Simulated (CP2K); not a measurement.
The system is CuO.

```
Cu O
1.0
     2.99327    0.00000    0.00000
     1.49663    2.59225    0.00000
     1.49663    0.86408    4.88799
Cu O
2 2
Direct
  0.50389 0.47699 0.48801
  0.00389 0.97699 0.98801
  0.74611 0.77301 0.76199
  0.24611 0.27301 0.26199
```

The cell comes from a database or a generator and needn't be the stable form of this composition.

The cell isn't the ideal one: all O atoms moved 0.2 Å in one direction.

- Program: CP2K 2026.2
- Task: relaxation of cell and atoms
- Functional: PBEsol
- Potentials or basis: POTENTIAL_UZH Cu GTH-PBE-q11, O GTH-PBE-q6; TZVP-MOLOPT-PBE-GTH basis
- Density cutoff: 8163 eV
- k mesh: 8 × 8 × 4
- Occupations: fermi-dirac, width 0.05 eV
- Spin: no spin polarisation

At the start: pressure 0.1 GPa; volume 9.48 Å³/atom.

Problem. Where does the relaxation end?

Solution. Over 16 steps the energy falls by 65.0 meV/atom and the volume is 9.27 Å³/atom (-2.2 %); space group Fm-3m (No. 225, to 0.05 Å).

The path:
```csv
step,energy change (eV),largest force (eV/Å),volume (Å³)
1,0.0000,1.3071,37.93
2,-0.0639,1.0981,37.90
3,-0.2503,0.2021,37.58
4,-0.2573,0.0834,37.44
5,-0.2581,0.0757,37.38
6,-0.2601,0.0349,37.10
7,-0.2602,0.0262,37.09
8,-0.2602,0.0270,37.09
9,-0.2604,0.0357,37.09
10,-0.2605,0.0449,37.09
11,-0.2608,0.0456,37.10
12,-0.2609,0.0371,37.10
13,-0.2609,0.0299,37.10
14,-0.2609,0.0266,37.09
15,-0.2601,0.0648,37.08
16,-0.2601,0.0648,37.08
```

Final structure:
```cif
data_structure
_symmetry_space_group_name_H-M 'P 1'
_symmetry_Int_Tables_number 1
_cell_length_a 2.9717
_cell_length_b 2.9789
_cell_length_c 5.1575
_cell_angle_alpha 72.865
_cell_angle_beta 72.869
_cell_angle_gamma 59.712
_cell_volume 37.08
loop_
_atom_site_label
_atom_site_type_symbol
_atom_site_fract_x
_atom_site_fract_y
_atom_site_fract_z
_atom_site_occupancy
Cu1 Cu 0.49882 0.49908 0.50007 1
Cu2 Cu 0.99882 0.99908 0.00007 1
O1 O 0.74833 0.74816 0.74996 1
O2 O 0.24833 0.24816 0.24996 1
```

Caveat: the potentials were made for another functional, which shifts forces and pressure; the basis of atomic orbitals isn't converged, which shifts pressures, moduli and gaps; the run has no spin polarisation.

Time and hardware: the PBEsol cell relaxation behind this (4 atoms in its input) took 18 min of wall time on 2 MPI ranks of Arm Neoverse V1. Command: `OMP_NUM_THREADS=1 mpirun -n 2 cp2k.psmp -i cuo_vcrelax.inp -o cuo_vcrelax.out`. The host was shared with other jobs, which can slow a run.
